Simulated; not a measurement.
## Ta3Ru: opening a crack plane

Ta3Ru, Cmmm, a = 3.269 Å, b = 4.636 Å, c = 8.746 Å. The structure is a Materials Project entry; whether it is the stable form wasn't checked. The program: PBEsol, PAW, 420 eV, Γ-centred 17×17×3 mesh on 8 atoms, Gaussian smearing 0.15 eV; no spin polarisation. One cut on (001) per cell of 8 atoms is opened rigidly by x, between planes of Ta and Ta that stand 2.31 Å apart; y is the energy per area (7.578 Å², 1 eV/Å² = 16.02 J/m²).

```tsv
x (Å)	y (J/m²)
0.00	0.000
0.25	0.306
0.50	1.017
1.00	2.734
1.50	?
2.00	4.928
3.00	5.651
6.00	5.873
```

Fit the universal binding curve y = W[1 − (1 + x/l) e^(−x/l)] to the other rows, give the peak stress, and predict the missing value.

Least squares gives W = 5.93 J/m² and l = 0.640 Å. The stress dy/dx peaks at x = l with W/(e l) = 34.1 GPa, for rigid faces. At x = 1.50: x/l = 2.344, y = 4.027 J/m². The run gave 4.092 J/m², so the fit is 0.065 J/m² too low, within twice the rms miss on the fitted rows (0.053 J/m²).

Spin–orbit coupling is left out, which can shift energies with elements as heavy as these.

Cost: 9 runs of about 11 core-minutes in all, on Intel Xeon 6975P-C (Granite Rapids) (shared hosts).